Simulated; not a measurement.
Crystal: MgB2.

```
CELL_PARAMETERS angstrom
3.08500 0.00000 0.00000
-1.54250 2.67169 0.00000
0.00000 0.00000 3.52300
ATOMIC_POSITIONS crystal
Mg 0.00000 0.00000 0.00000
B 0.66667 0.33333 0.50000
B 0.33333 0.66667 0.50000
```

Base run:

| Item | Value |
| --- | --- |
| Program | unnamed code |
| Functional | PBEsol |
| Potentials or basis | all-electron LAPW, scalar-relativistic |
| Cutoff | 269 eV (chosen from the basis error) |
| Basis error allowed | 0.002 eV/atom |
| k mesh | 10 × 10 × 8 |
| Occupations | fermi-dirac, width 0.05 eV |
| Spin | no spin polarisation |

Its results: pressure -3.1 GPa.

Problem. After a change of settings the same cell gave: pressure -0.9 GPa. Which change was it?
A. functional from PBEsol to r2SCAN
B. functional from PBEsol to PBE
C. functional from PBEsol to LDA

Solution. B.

PBE binds less tightly than PBEsol, so the same cell stands under more pressure.

Time and hardware: 4 timed runs behind this (inputs of 3 atoms) took 9.2 to 10 s of wall time each, on 2 threads of Intel Xeon Platinum 8259CL (Skylake/Cascade Lake). The hosts were shared, and the program was a development build.
